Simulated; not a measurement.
Input and command of a plane-wave DFT calculation:

```yaml
crystal:
  lattice:
    - [6.898, 0.0, 0.0]
    - [0.0, 7.011, 0.0]
    - [0.0, 0.0, 11.773]
  atoms:
    - { symbol: Sn, position: [0.85258, 0.25116, 0.08937] }
    - { symbol: Sn, position: [0.64742, 0.74884, 0.58937] }
    - { symbol: Sn, position: [0.35258, 0.24884, 0.91063] }
    - { symbol: Sn, position: [0.14742, 0.75116, 0.41063] }
    - { symbol: Sn, position: [0.14742, 0.74884, 0.91063] }
    - { symbol: Sn, position: [0.35258, 0.25116, 0.41063] }
    - { symbol: Sn, position: [0.64742, 0.75116, 0.08937] }
    - { symbol: Sn, position: [0.85258, 0.24884, 0.58937] }
    - { symbol: Sn, position: [0.12914, 0.52783, 0.17234] }
    - { symbol: Sn, position: [0.37086, 0.47217, 0.67234] }
    - { symbol: Sn, position: [0.62914, 0.97217, 0.82766] }
    - { symbol: Sn, position: [0.87086, 0.02783, 0.32766] }
    - { symbol: Sn, position: [0.87086, 0.47217, 0.82766] }
    - { symbol: Sn, position: [0.62914, 0.52783, 0.32766] }
    - { symbol: Sn, position: [0.37086, 0.02783, 0.17234] }
    - { symbol: Sn, position: [0.12914, 0.97217, 0.67234] }
    - { symbol: Au, position: [0.01177, 0.89185, 0.116502] }
    - { symbol: Au, position: [0.48823, 0.10815, 0.616502] }
    - { symbol: Au, position: [0.51177, 0.60815, 0.883498] }
    - { symbol: Au, position: [0.98823, 0.39185, 0.383498] }
    - { symbol: Au, position: [0.98823, 0.10815, 0.883498] }
    - { symbol: Au, position: [0.51177, 0.89185, 0.383498] }
    - { symbol: Au, position: [0.48823, 0.39185, 0.116502] }
    - { symbol: Au, position: [0.01177, 0.60815, 0.616502] }
basis:
  ecutwfc: 420
kpoints:
  mp_grid: { grid: [4, 4, 2] }
hamiltonian:
  xc: pbe
scf:
  occupations: { method: gaussian, width: 0.1 }
output:
  forces: true
  stress: true
  eigenvalues: true
```

```bash
dft run input.yaml --threads 4 --pin off --max-ram 10240MiB --backend cpu --events-out ev --progress --plain --runs-dir out
```

Processor: Intel(R) Xeon(R) Processor @ 2.70GHz, 4 threads, on a host shared with other jobs.

**Question.** How long does it run, and how much memory does it take?

**Answer.** About 41 s on 4 threads of Intel(R) Xeon(R) Processor @ 2.70GHz, with other jobs on the host, peak memory 3.3 GiB. It solves 226 bands at 18 k points (the mesh reduced by the symmetry that the task leaves, which can be less than the crystal's) with about 11139 plane waves, in 8 SCF iterations.
